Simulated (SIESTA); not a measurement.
Runs of SIESTA 5.4.2 on CuO (Tenorite). Symmetry: C2/c, No. 15, monoclinic system. The conventional cell has a = 4.684 Å, b = 3.423 Å, c = 5.129 Å, α = 90.00°, β = 99.54°, γ = 90.00°. Around Cu (site symmetry -1) lie 4 O at 1.95 to 1.96 Å. Around O (site symmetry 2) lie 4 Cu at 1.95 to 1.96 Å. 

```tsv
task	level	potentials or basis	cell	k mesh	force tolerance	broadening (eV)	window to (eV)	polarisation	direction	energy shift	gap on the mesh (eV)	pressure (GPa)	relaxed volume (Å³/atom)	largest force (eV/Å)
relaxation of cell and atoms	PBE	PseudoDojo 0.4 standard (PBE files), SZ (energy shift 0.01 Ry)	relaxed	10 × 10 × 5	0.04 eV/Å	-	-	-	-	0.01 Ry	none	-0.4	11.01	0.02
band structure	PBE	PseudoDojo 0.4 standard (PBE files), DZP (energy shift 0.005 Ry)	as given	10 × 10 × 5	-	-	-	-	-	0.005 Ry	none	7.6	-	0.02
optical spectrum	LDA	PseudoDojo 0.4 standard (LDA files), TZP (energy shift 0.002 Ry)	as given	8 × 8 × 4	-	0.3 eV	30 eV	unpolarized	0.0 0.0 1.0	0.002 Ry	none	-9.1	-	(a)
relaxation of cell and atoms	PBE	PseudoDojo 0.4 standard (PBE files), TZP (energy shift 0.01 Ry)	relaxed	10 × 10 × 5	0.01 eV/Å	-	-	-	-	0.01 Ry	none	0.0	(b)	0.01
```

Alike in all rows: no spin polarisation; smearing fermi-dirac 0.05 eV; grid cutoff 800 Ry.

Estimate the missing entries.

(a) 0.34; (b) 10.74.

Caveats: the basis of atomic orbitals isn't converged, which shifts pressures, moduli and gaps; the run has no spin polarisation; semilocal functionals often make such compounds metallic where correlation or magnetic order opens a gap, which also shifts bond lengths; semicore shells carry a single zeta, which can move pressures by several GPa and volumes by a few percent (some runs); the basis has no polarisation orbitals (some runs); short orbitals over semicore shells can move pressures by several GPa (some runs); the basis holds too few empty states to meet the f-sum rule, so the spectrum is short of weight at high energy (some runs).

A k mesh can miss the band edges.

A gap of «none» marks a metal or a gap under the smearing width.

Not every run made on this cell is shown here.

Run times: 4 timed runs behind this (inputs of 4 atoms) took 36 s to 14 min of wall time each, on one thread of Arm Neoverse V2 or Intel Xeon at 2.5 GHz (Skylake/Cascade Lake). Of these: PBE band structure, 36 s; PBE cell relaxation (2 runs), 8.6 to 14 min each. The times give a sense of scale, and aren't a controlled comparison. The hosts were shared with other jobs, which can slow a run.
